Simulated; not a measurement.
**ZrS: a tetragonal deformation path**

The task here is to estimate one member of a computed series from the others.

The COD entry's cell or inner coordinates are ideal or old and differ from later refinements, so a difference from it is no clean test against experiment.

Method: DFT r2SCAN, scalar-relativistic, plane waves, PAW.

2 further runs of the same task are left out: 2 set aside as unsound or not needed.

## The structure to begin with

It takes space group Fm-3m (No. 225, cubic). The conventional cell has a = 5.225 Å, b = 5.225 Å, c = 5.225 Å, α = 90.00°, β = 90.00°, γ = 90.00°. Around Zr (site symmetry m-3m) lie 6 S at 2.61 Å. S (site symmetry m-3m) has 6 Zr at 2.61 Å as nearest neighbours.

Structure file:

```xyz
2
Lattice="0.0000 2.6125 2.6125 2.6125 0.0000 2.6125 2.6125 2.6125 0.0000" Properties=species:S:1:pos:R:3 pbc="T T T"
Zr    0.0000    0.0000    0.0000
S     2.6125    2.6125    2.6125
```

It is the result of an earlier relaxation at this level (volume 17.83 Å³/atom; gap on the mesh: none (metal)).

Set-up of the first run:

Input file input.yaml:

```yaml
crystal:
  lattice:
    - [0.0, 2.6124645008, 2.6124645008]
    - [2.6124645008, 0.0, 2.6124645008]
    - [2.6124645008, 2.6124645008, 0.0]
  atoms:
    - { symbol: Zr, position: [0.0, 0.0, 0.0] }
    - { symbol: S, position: [0.5, 0.5, 0.5] }
basis:
  ecutwfc: 500
kpoints:
  mp_grid: { grid: [22, 22, 22] }
hamiltonian:
  xc: r2scan
scf:
  occupations: { method: gaussian, width: 0.15 }
output:
  forces: true
  stress: true
  eigenvalues: true
```

Run with:

```console
$ dft run input.yaml --threads 1 --pin off --max-ram 2560MiB --backend cpu --events-out ev --progress --plain --runs-dir out
```

Steps of the session up to this table: The undisturbed cell; At ρ = 0.707; Point ρ = 1.414; At ρ = 0.850; ρ = 1.200.

One table of the session follows, with a row left open; its other results are not shown here.

It belongs to the step «The scan collected». 

```
    ρ  ΔE (meV/atom)  pressure (GPa)
0.707         2046.8            54.1
0.850              ?               ?
1.000            0.0             0.0
1.200          275.7            10.7
1.414          917.0            35.0
```

Estimate the missing values for ρ = 0.850.

Worked estimate for «ΔE (meV/atom)». A straight line through the neighbours (0.707, 2046.8) and (1.000, 0.0) gives 2046.8 + (0.0 − 2046.8) × (0.850 − 0.707) / (1.000 − 0.707) = 1047.8; a parabola fitted to 3 rows on both sides gives 683.9.

As computed: ΔE (meV/atom): 342.2; pressure (GPa): 10.8. In «ΔE (meV/atom)» the line misses by +705.6 and the parabola by +341.7.

Wall time of the runs with 2 atoms in the input, where recorded: r2SCAN cell relaxation, 30 s on one thread of Arm Neoverse V2; r2SCAN single point (5 runs), 49 s to 2.1 min each on one thread of Intel Xeon at 2.5 GHz (Skylake/Cascade Lake). The times give a sense of scale, and aren't a controlled comparison. The hosts were shared, so the times are rough. The program was a development build.
